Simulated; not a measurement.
# How MnGa stores the work of compression

All numbers below come from DFT PBEsol, scalar-relativistic, plane waves, PAW. Settings: 420 eV cutoff, 16×16×12 k-mesh, Gaussian smearing of 0.10 eV, collinear spin.

The relaxed crystal:

```
Mn Ga
1.0
     2.67196    0.00000    0.00000
     0.00000    2.67196    0.00000
     0.00000    0.00000    3.57550
Mn Ga
1 1
Cartesian
  1.3360 1.3360 1.7878
  0.0000 0.0000 0.0000
```

Cell and atoms were relaxed at each target pressure within the start's symmetry (P4/mmm), at zero temperature; other phases can be more stable under pressure. H = E + PV with P the target; E is the free energy at the smearing used, whose derivative the pressure is, per atom and counted from zero pressure.

```
P (GPa) V (Å³/atom) E − E0 (meV) H − H0 (meV)
      0       12.763           0.0           0.0
      1       12.680           0.3          79.4
      4       12.450           3.8         314.6
     12       11.923          29.6         922.6
     25       11.273         103.3        1862.3
```

Task: Thermodynamics gives dH/dP = V along a relaxed path. Integrate V over P by the trapezoid rule and compare with the computed enthalpies.

Result: With 1 eV/Å³ = 160.22 GPa, each step adds the mean volume times ΔP / 160.22:
```csv
P (GPa),∫V dP (meV),H − H0 (meV),difference (meV)
1,79.4,79.4,0.0
4,314.7,314.6,0.1
12,923.2,922.6,0.6
25,1864.2,1862.3,1.9
```

V(P) curves upward, so the trapezoid rule runs high; integrating a smooth curve through the same points puts that excess at about 2.2 meV at 25 GPa, against the 1.9 meV found.

Task: At 25 GPa, how much of the enthalpy change is stored energy and how much is the PV term?

Result: E rises by 103 meV/atom and PV is 25 × 11.273 / 160.22 = 1759 meV/atom, so PV makes 94 % of ΔH. So between rival structures at high pressure a small difference in volume can outweigh the difference in energy: 1 % of this volume is worth 17.6 meV/atom at this pressure.

Task: What bulk modulus do the lowest pressures give, and how is the compression shared among the axes?

Result: From the pressures that the runs reached, -0.99 GPa (12.851 Å³) and 1.00 GPa (12.680 Å³), B = −ΔP/Δln V = 1.99 / 0.0135 = 148 GPa, a mean over that range. The linear compressibilities −Δln(length)/ΔP are 1.71 along a, 1.71 along b, 3.32 along c (in TPa⁻¹). With fixed angles they add up to 1/B: 6.75 against 6.75. Softest: c, at 49 % of the volume change per axis.

Cost: 6 of the runs behind this (inputs of 2 atoms) took 93 s to 2.1 min of wall time each (median 1.7 min), on one thread (processor not recorded). Among them: PBEsol cell relaxation, 2.1 min. The program was a development build.
